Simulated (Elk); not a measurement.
# Momentum density of BaS (Fm-3m)

```yaml
crystal:
  lattice:
    - [0.00000, 3.19375, 3.19375]
    - [3.19375, 0.00000, 3.19375]
    - [3.19375, 3.19375, 0.00000]
  atoms:
    - { symbol: Ba, position: [0.00000, 0.00000, 0.00000] }
    - { symbol: S, position: [0.50000, 0.50000, 0.50000] }
```

Unless marked otherwise, the numbers come from PBEsol, all-electron APW+lo in Elk 11.2.3 with local patches, scalar-relativistic. k mesh 8×8×8, Fermi-Dirac smearing of 0.027 eV, RKmax 7.5. Cell and positions are as listed in the database, not relaxed.

The momentum density of the 26 electrons in bands (cores left out) is summed up to 8 bohr⁻¹ and integrated over planes: J(p) = ∬ ρ(p) d²p⊥, in electrons a cell per bohr⁻¹, impulse approximation, no correlation correction.

(1) What are the directional profiles (Cartesian directions)?

(2) How many electrons have |p| along the first direction under 4 bohr⁻¹, and how large is the anisotropy?

Results:

(1) 

```json
{"p (bohr⁻¹)": "0.00", "J[100]": "10.394", "J[110]": "10.238", "J[111]": "10.176"}
{"p (bohr⁻¹)": "0.25", "J[100]": "10.063", "J[110]": "9.937", "J[111]": "9.953"}
{"p (bohr⁻¹)": "0.50", "J[100]": "8.263", "J[110]": "8.511", "J[111]": "8.608"}
{"p (bohr⁻¹)": "0.75", "J[100]": "5.996", "J[110]": "6.183", "J[111]": "6.104"}
{"p (bohr⁻¹)": "1.00", "J[100]": "4.259", "J[110]": "3.857", "J[111]": "3.851"}
{"p (bohr⁻¹)": "1.25", "J[100]": "2.432", "J[110]": "2.543", "J[111]": "2.567"}
{"p (bohr⁻¹)": "1.50", "J[100]": "1.884", "J[110]": "1.941", "J[111]": "1.933"}
{"p (bohr⁻¹)": "1.75", "J[100]": "1.636", "J[110]": "1.631", "J[111]": "1.630"}
{"p (bohr⁻¹)": "2.00", "J[100]": "1.485", "J[110]": "1.463", "J[111]": "1.461"}
{"p (bohr⁻¹)": "2.25", "J[100]": "1.331", "J[110]": "1.333", "J[111]": "1.332"}
{"p (bohr⁻¹)": "2.50", "J[100]": "1.203", "J[110]": "1.203", "J[111]": "1.203"}
{"p (bohr⁻¹)": "2.75", "J[100]": "1.065", "J[110]": "1.064", "J[111]": "1.065"}
{"p (bohr⁻¹)": "3.00", "J[100]": "0.931", "J[110]": "0.923", "J[111]": "0.923"}
{"p (bohr⁻¹)": "3.25", "J[100]": "0.779", "J[110]": "0.782", "J[111]": "0.782"}
{"p (bohr⁻¹)": "3.50", "J[100]": "0.645", "J[110]": "0.649", "J[111]": "0.650"}
{"p (bohr⁻¹)": "3.75", "J[100]": "0.529", "J[110]": "0.532", "J[111]": "0.531"}
{"p (bohr⁻¹)": "4.00", "J[100]": "0.432", "J[110]": "0.427", "J[111]": "0.427"}
```

(2) Twice the area under J[100] is 23.96 (the cutoff trims the planes, and the coarse grid in p adds an error of a per cent or so) of 26; the rest lies at higher momentum, in the tails that orthogonality to the cores and any tightly bound shells give, or beyond the cutoff. Against J[100], the largest difference is J[111] − J[100] near p = 1.00, -0.408, or -3.9 % of J(0).

Limits of these numbers: this read-out of Elk was held against a second program or published values on a few crystals only; momentum cutoff trims the tails of tight shells.

Cost: the Elk run behind this (2 atoms in its input, one SCF iteration) took 89 s of wall time on one thread of Arm Neoverse V2. Command: `OMP_NUM_THREADS=1 elk`. The host was shared with other jobs, which can slow a run.
